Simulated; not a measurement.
The system is ZnSnAs2.

```
Sn As Zn
1.0
    -2.92550    2.92550    5.85100
     2.92550   -2.92550    5.85100
     2.92550    2.92550   -5.85100
Sn As Zn
2 4 2
Direct
  0.25000 0.75000 0.50000
  0.50000 0.50000 0.00000
  0.11200 0.62500 0.98700
  0.87500 0.88800 0.51300
  0.63800 0.12500 0.01300
  0.37500 0.36200 0.48700
  0.75000 0.25000 0.50000
  0.00000 0.00000 0.00000
```

Base run:

| Quantity | Value |
| --- | --- |
| Program | unnamed code |
| Functional | LDA |
| Potentials or basis | all-electron LAPW, scalar-relativistic |
| Cutoff | 281 eV (chosen from the basis error) |
| Basis error allowed | 0.002 eV/atom |
| k mesh | 7 × 7 × 7 |
| Occupations | fermi-dirac, width 0.05 eV |
| Spin | no spin polarisation |

Its results: pressure -1.3 GPa; largest force 0.681 eV/Å.

Problem. The run is repeated on the same cell with these changes: functional from LDA to PBEsol. What comes out?

Solution. Pressure 0.5 GPa; largest force 0.677 eV/Å.

PBEsol binds less tightly than LDA, so the same cell stands under more pressure.

Wall-clock times with 8 atoms in the input: LDA band structure, 2.8 min; PBEsol band structure, 2.9 min. They ran on 4 threads of Arm Neoverse V2. This isn't a like-for-like benchmark. The hosts were shared with other jobs. The program was a development build.
